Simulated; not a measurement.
Competing spin states in TlFeSe2

```
Tl Fe Se
1.0
     5.98650   -2.74500    0.00000
     5.98650    2.74500    0.00000
    -3.35624    0.00000    6.26856
Tl Fe Se
2 2 4
Direct
  0.17520 0.17520 0.63140
  0.82480 0.82480 0.36860
  0.75070 0.24930 0.00000
  0.24930 0.75070 0.00000
  0.53570 0.53570 0.28990
  0.46430 0.46430 0.71010
  0.17830 0.17830 0.09070
  0.82170 0.82170 0.90930
```

Computed with plane-wave PAW DFT: PBE, 420 eV cutoff, 5×5×4 Γ-centred mesh, fermi-dirac occupations of width 0.050 eV. The atoms are fixed and numbered as listed; spin is collinear, without spin-orbit coupling.

Different starts of the self-consistent cycle ended in different solutions. Their moments in μB:

```csv
state,Fe3,Fe4,other atoms together,size of the net moment a cell
A,0.00,0.00,0.00,0.00
B,2.36,2.36,0.23,5.61
C,2.75,-2.75,0.00,0.00
```

Site moments are taken in small spheres that don't touch (radius about 0.4 of the atom's shortest bond), so those of the magnetic atoms read low, and they needn't add up to the net moment. State A was run without spin polarisation.

Question: Rank the states by energy at zero smearing.

Answer: State C (antiparallel, compensated) is lowest; B (parallel moments) lies 98 meV above it, A (without moments) lies 138 meV above it, all counted an atom of the cell.

Question: What does magnetism gain here?

Answer: 138 meV an atom of the cell, or 552 meV for each Fe atom, against state A, which has none. A run without spin would miss this and give wrong energies and forces. That state isn't the paramagnet, which keeps its moments, so this is no ordering energy.

The cell is that of a Crystallography Open Database entry, unchanged.

Caveats: only orders that fit this cell and collinear spins were tried, so the true order may need a larger cell or canted moments; atoms and cell are not relaxed, and each state would relax in its own way; semilocal functionals without U often misplace the states of 3d oxides, halides and chalcogenides; the k mesh is coarse, so differences of a few meV are uncertain where a state is a metal; one start a pattern, so a lower state of the same pattern may exist.
